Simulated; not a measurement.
# Calculated Sc-45 NMR of the central transition for ScHO2

Cell: a computed structure from the Materials Project (it need not be an observed phase), atoms as given.

Space group Pnma (No. 62); a = 10.3150, b = 3.2196, c = 4.7673 Å.

| site | Wyckoff | site symmetry | x | y | z |
| --- | --- | --- | --- | --- | --- |
| Sc | 4c | .m. | 0.3557 | 0.2500 | 0.4276 |
| H | 4c | .m. | 0.5925 | 0.2500 | 0.1140 |
| O9 | 4c | .m. | 0.6941 | 0.2500 | 0.8186 |
| O13 | 4c | .m. | 0.5598 | 0.2500 | 0.3090 |

One atom of each set is listed.

All values are calculated (DFT, PBE, plane waves and PAW, scalar-relativistic, 420 eV cutoff, Γ-centred 2×6×4 k-points, Fermi–Dirac smearing 0.02 eV), not measured.

Sc-45 has I = 7/2 and Q = -220.0 mb (Pyykkö 2018); at 11.7 T its Larmor frequency is ν₀ = 121.2 MHz. Only the quadrupole interaction is simulated: positions count from each site's isotropic chemical shift, and J coupling is left out, as are shift anisotropy and dipolar coupling, which fast spinning averages.

**Question.** What does the Sc-45 spectrum (fast magic-angle spinning) show for each site?

**Answer.** 

```
site         first shell  C_Q (MHz)     η  P_Q (MHz)  δ_QIS (ppm)  breadth (kHz)
  Sc  6 O at 2.06–2.22 Å      -10.2  0.93       11.6        -23.3           6.26
```

δ_QIS = −(ν_Q²/30ν₀²)[I(I+1) − 3/4](1 + η²/3) × 10⁶ ppm with ν_Q = 3|C_Q|/[2I(2I−1)]; it falls as 1/B₀² in ppm, and the breadth as 1/B₀ in kHz.

The largest force is 0.3 eV/Å, so the atoms aren't at the calculated equilibrium and relaxing them would move these values.

Hardware: 1 thread of Arm Neoverse V1 (aarch64; 8 cores open to the job, memory cap 2.5 GiB, no GPU), a shared host with a load of 0.2 a core. Wall time 23 s, CPU time 22 s, peak memory 0.52 GiB.
